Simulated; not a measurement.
CaF2 with Sn replacing Ca — ¹¹⁹Sn Mössbauer parameters

Cell: a supercell of CaF2 (fluorite type, Fm-3m) built from a measured structure from the Crystallography Open Database (COD), with the ions relaxed around the defect (PBE).

Space group Fm-3m (No. 225); a = 10.9240 Å.

| site | Wyckoff | site symmetry | x | y | z |
| --- | --- | --- | --- | --- | --- |
| Sn | 4a | m-3m | 0.0000 | 0.0000 | 0.0000 |
| Ca2 | 24d | m.mm | 0.2500 | 0.2500 | 0.0000 |
| Ca8 | 4b | m-3m | 0.5000 | 0.5000 | 0.5000 |
| F9 | 32f | .3m | 0.1293 | 0.1293 | 0.1293 |
| F12 | 32f | .3m | 0.6243 | 0.3757 | 0.3757 |

One atom of each set is listed; the run and its k-mesh use a cell of 24 atoms with edges of 7.72, 7.72, 7.72 Å.

All values are calculated (DFT, PBE, plane waves and PAW, scalar-relativistic, 420 eV cutoff, Γ-centred 3×3×3 k-points, Fermi–Dirac smearing 0.01 eV), not measured.

Isomer shifts (against SnO₂) follow from the electron density at the nucleus, δ = α(ρ − ρ₀), with α = 0.099 mm s⁻¹ a₀³ and ρ₀ = 183191.44 a₀⁻³ from a line fitted to 8 measured compounds at this level of theory (rms miss 0.12 mm/s). ΔE_Q = ½eQV_zz(1 + η²/3)^½ with Q = -0.132 b for the 23.9 keV state.

Q: Where do the absorption lines lie?

A: Sn (1 atom a cell): δ = 4.67, |ΔE_Q| = 0.00 mm/s, a single line at 4.67 mm/s.

The defect repeats with the cell of 24 atoms, so it feels its images: sites between two images don't show the values beside a lone defect, and zeros or small values of η there can come from the images' arrangement. The relaxation keeps the site symmetry m-3m of the start, so the impurity can't leave its site; a start off the site could end lower. Shifts outside the range of the fitted compounds (-0.5 to 3.2 mm/s for Sn) are extrapolations.

Timing: the run behind this (24 atoms in its input) needed 41 s on one thread of Arm Neoverse V2. The command was `dft run input.yaml --threads 1 --pin off --max-ram 2560MiB --backend cpu --events-out ev --progress --plain --runs-dir out`. The host was shared with other jobs. The program was a development build.
